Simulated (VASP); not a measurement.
**AgI: equation of state with PBEsol**

Crystal: AgI.

```xyz
2
Lattice="0.0000 3.2365 3.2365 3.2365 0.0000 3.2365 3.2365 3.2365 0.0000" Properties=species:S:1:pos:R:3 pbc="T T T"
I     4.8548    4.8548    4.8548
Ag    0.0000    0.0000    0.0000
```

Measurements of this composition are mostly on another form, of space group No. 229.

* Program: VASP 6.6.1
* Task: equation of state
* Functional: PBEsol
* Potentials or basis: VASP PAW PBE potentials, release 64 (I, Ag)
* Cutoff: 520 eV
* k mesh: 7 × 7 × 7
* Occupations: fermi-dirac, width 0.05 eV
* Spin: no spin polarisation
* Ladder: free
* Further INCAR settings: ALGO = Normal; EDIFF = 1e-07; NBANDS = 16

The equilibrium volume is 33.52 Å³/atom. The bulk modulus is 34 GPa. The pressure derivative of the bulk modulus is 5.4.

Energy against volume, from the lowest point:
```csv
volume (Å³/atom),energy (meV/atom)
31.868,9.45
32.546,2.95
33.224,0.00
33.902,0.14
34.580,3.03
35.258,8.30
35.936,15.69
```

All runs of the series together: 97 s on 1 thread of Intel(R) Xeon(R) Platinum 8559C (Emerald Rapids), on a shared host.

Caveat: the PAW data sets were made with another functional, which shifts forces and pressure a little. Spin-orbit coupling is left out, which matters for the levels of I.
